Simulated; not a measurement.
The cell is COD entry 4124022, as deposited and not checked against the literature; nothing was relaxed.

An input for SrGaSnH: DFT, PBE, all-electron LAPW, scalar-relativistic.

```yaml
crystal:
  lattice:
    - [4.4829020427, 0.0, 0.0]
    - [-2.2414510213, 3.8823070516, 0.0]
    - [0.0, 0.0, 5.1912]
  atoms:
    - { symbol: Sr, position: [0.0, 0.0, 0.0] }
    - { symbol: Ga, position: [0.6666666667, 0.3333333333, 0.6006] }
    - { symbol: Sn, position: [0.3333333333, 0.6666666667, 0.4521] }
    - { symbol: H, position: [0.6666666667, 0.3333333333, 0.9366] }
kpoints:
  mp_grid: { grid: [8, 8, 6] }
  band_path:
    path:
      - [0.0, 0.0, 0.0]
      - [0.5, 0.0, 0.0]
      - [0.3333333333, 0.3333333333, 0.0]
      - [0.0, 0.0, 0.0]
      - [0.0, 0.0, 0.5]
      - [0.5, 0.0, 0.5]
      - [0.3333333333, 0.3333333333, 0.5]
      - [0.0, 0.0, 0.5]
      - [0.5, 0.0, 0.5]
    npoints: 8
scf:
  occupations: { method: fermi_dirac, width: 0.03 }
hamiltonian:
  xc: pbe
  pseudopotentials: { kind: all_electron, lapw: { basis_error: 0.0005 } }
output:
  forces: true
  stress: true
  eigenvalues: true
  fatbands: true
  populations: true
  dos: { projected: true, de: 0.2, e_range: [-14, 8] }
```

Set-up and iterations as logged by the program (the results part is left out, to be predicted):

```
Sr: projections on atomic orbitals take those of the free atom 1s2 2s2 2p6 3s2 3p6 3d10 4s2 4p6 5s2, of charge +0.00 (hamiltonian.pseudopotentials.projection_atoms)
Ga: projections on atomic orbitals take those of the free atom 1s2 2s2 2p6 3s2 3p6 3d10 4s2 4p1, of charge +0.00 (hamiltonian.pseudopotentials.projection_atoms)
Sn: projections on atomic orbitals take those of the free atom 1s2 2s2 2p6 3s2 3p6 3d10 4s2 4p6 4d10 5s2 5p2, of charge +0.00 (hamiltonian.pseudopotentials.projection_atoms)
H: projections on atomic orbitals take those of the free atom 1s1, of charge +0.00 (hamiltonian.pseudopotentials.projection_atoms)
LAPW: plane waves up to 10.196 Å⁻¹, error target 5.0e-4 eV per atom; small_component_spin mean_spin; H in spheres of 0.585 Å, 1 of its electrons in bands, Dirac shells []; Ga in spheres of 1.159 Å, 21 of its electrons in bands, Dirac shells []; Sr in spheres of 1.203 Å, 28 of its electrons in bands, Dirac shells []; Sn in spheres of 1.203 Å, 32 of its electrons in bands, Dirac shells []
Engine: dft
Pseudopotentials: kind: all_electron
Pseudopotential: Sr, LAPW, valence charge 28, Koelling and Harmon's equation, gaussian nucleus
Pseudopotential: Ga, LAPW, valence charge 21, Koelling and Harmon's equation, gaussian nucleus
Pseudopotential: Sn, LAPW, valence charge 32, Koelling and Harmon's equation, gaussian nucleus
Pseudopotential: H, LAPW, valence charge 1, Koelling and Harmon's equation, gaussian nucleus
Functional definition: PBE
  parameter kappa = 0.804
  parameter beta = 0.06672455060314922
  exchange = pbe_x(kappa = kappa, mu = beta*pi^2/3)
  correlation = pbe_c(beta = beta)
Crystal: 4 atoms, lattice volume = 90.348 Å³
Basis set: ecut = 396.0455470470234 eV, 1631 PW (Γ), exchange–correlation at level 2
Bands: 50, of which v1, the nominal top of the filled ones, is band 41 counted from 1 (40 counted from 0)
Symmetry: 6 space group operations
Space group: P3m1 (ITA 156), of the structure as read, at distance tolerance 4.5e-5 Å
k-points: 50 of 384 (time reversal used)
Non-local potential: Sr, projectors of the file, none
Non-local potential: Ga, projectors of the file, none
Non-local potential: Sn, projectors of the file, none
Non-local potential: H, projectors of the file, none
Initial density: superposition of atomic densities (chi_scale 0.1, normalization cell, long waves kept (reshape's long-wave potential 0.00 eV rms))
Initial wavefunctions: plane waves of lowest kinetic energy (no species holds an atomic orbital)
Functional: x = pbe(κ = 0.804, μ = 0.2195149727645171), c = pbe(β = 0.06672455060314922)
iter 1 solved again at ethr=1.26e-3 eV; its pass at ethr=1.00e-1 eV (dr2=1.03e0 eV) is discarded
SCF iter   1: F=—  HF=-307526.444177 eV  |F-HF|=—  |Δ(HF+E_count)|=         —  Δρ=3.08e-2  dr2=1.03e0  ethr=1.26e-3  ⟨swp⟩=2.0  Hψ=15098  notcnv=0
SCF iter   2: F=—  HF=-307526.139146 eV  |F-HF|=—  |Δ(HF+E_count)|=   3.05e-1  Δρ=1.51e-2  dr2=2.86e-1  ethr=1.26e-3  ⟨swp⟩=3.0  Hψ=7538  notcnv=0
iter 3 solved again at ethr=2.88e-5 eV; its pass at ethr=3.49e-4 eV (dr2=2.36e-2 eV) is discarded
SCF iter   3: F=—  HF=-307526.098491 eV  |F-HF|=—  |Δ(HF+E_count)|=   4.07e-2  Δρ=4.62e-3  dr2=2.36e-2  ethr=2.88e-5  ⟨swp⟩=2.0  Hψ=12508  notcnv=0
SCF iter   4: F=—  HF=-307526.070359 eV  |F-HF|=—  |Δ(HF+E_count)|=   2.81e-2  Δρ=2.25e-3  dr2=6.10e-3  ethr=2.88e-5  ⟨swp⟩=3.0  Hψ=7618  notcnv=0
SCF iter   5: F=—  HF=-307526.072153 eV  |F-HF|=—  |Δ(HF+E_count)|=         —  Δρ=6.66e-4  dr2=5.27e-4  ethr=7.44e-6  ⟨swp⟩=3.0  Hψ=7467  notcnv=0
the basis was enlarged: its passes take 314.7 KiB over the memory plan, 1 of 1 planned eigensolver slots
SCF iter   6: F=—  HF=-307526.072225 eV  |F-HF|=—  |Δ(HF+E_count)|=   7.28e-5  Δρ=2.67e-4  dr2=7.16e-5  ethr=6.42e-7  ⟨swp⟩=3.0  Hψ=7109  notcnv=0
SCF iter   7: F=—  HF=-307526.072292 eV  |F-HF|=—  |Δ(HF+E_count)|=   6.71e-5  Δρ=6.08e-5  dr2=3.42e-6  ethr=8.74e-8  ⟨swp⟩=3.0  Hψ=7106  notcnv=0
SCF iter   8: F=—  HF=-307526.072295 eV  |F-HF|=—  |Δ(HF+E_count)|=   2.13e-6  Δρ=2.02e-5  dr2=4.65e-7  ethr=4.17e-9  ⟨swp⟩=3.0  Hψ=7106  notcnv=0
SCF iter   9: F=-307526.072295 eV  HF=-307526.072295 eV  |F-HF|=1.75e-9  |Δ(HF+E_count)|=   2.99e-7  Δρ=5.87e-6  dr2=4.12e-8  ethr=5.67e-10  ⟨swp⟩=3.0  Hψ=7109  notcnv=0
```

Task: What pressure will this run report?

Result: 0.00 GPa (positive in compression).

Task: How large will the largest force be?

Result: 0.014 eV/Å.

Task: Is there a band gap?

Result: 0.40 eV, direct at A (0, 0, 0.5) (so small a gap may close at points that the mesh and path miss).

Run time: the run behind this (4 atoms in its input) took 3.2 min of wall time on one thread (processor not recorded). The program was a development build.
